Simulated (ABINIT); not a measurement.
# NbRh in ABINIT: convergence with cutoff

Input of the first run (cutoff 18.5 Ha); the others differ in this setting and in those tied to it:

The input run.abi:

```
pp_dirpath "./"
pseudos "Rh.upf, Nb.upf"

acell 2.842 2.842 3.809 Angstrom
rprim
     1.0000000000     0.0000000000     0.0000000000
     0.0000000000     1.0000000000     0.0000000000
     0.0000000000     0.0000000000     1.0000000000
ntypat 2
znucl 45 41
natom 2
typat 1 2
xred
     0.5000000000     0.5000000000     0.5000000000
     0.0000000000     0.0000000000     0.0000000000

ecut 18.5

kptopt 1
ngkpt 9 9 7
nshiftk 1
shiftk 0.0 0.0 0.0

ixc 7

nband 19
occopt 3
tsmear 0.05 eV

nstep 100
tolvrs 1.0e-10

iomode 3
prtwf 0
prtden 0
prteig 0
prtebands 0
enunit 1
```

Potentials or basis: PseudoDojo NC SR LDA v0.4.1 standard.

Command:

```sh
$ abinit run.abi > log 2>&1
```

Hardware: 1 thread of Arm Neoverse V1 (shared host).

| cutoff | energy less the tightest run, at zero smearing (meV/atom) | SCF cycles | CPU time (s) | peak memory (GiB) |
| --- | --- | --- | --- | --- |
| 18.5 Ha | 5974.37 | 10 | 29 | 0.07 |
| 23 Ha | 2011.04 | 10 | 36 | 0.07 |
| 27.5 Ha | 578.07 | 11 | 54 | 0.08 |
| 32 Ha | 136.00 | 11 | 70 | 0.09 |
| 39 Ha | 7.46 | 11 | 90 | 0.1 |
| 46 Ha | 0.64 | 11 | 120 | 0.11 |
| 53 Ha | 0.38 | 11 | 140 | 0.13 |
| 62 Ha | 0.17 | 12 | 200 | 0.15 |
| 73.5 Ha | 0.00 | 11 | 260 | 0.19 |

Against the tightest run, the energy stays within 1 meV/atom from 46 Ha on. The tightest run that finished is the yardstick and may itself not be fully converged.
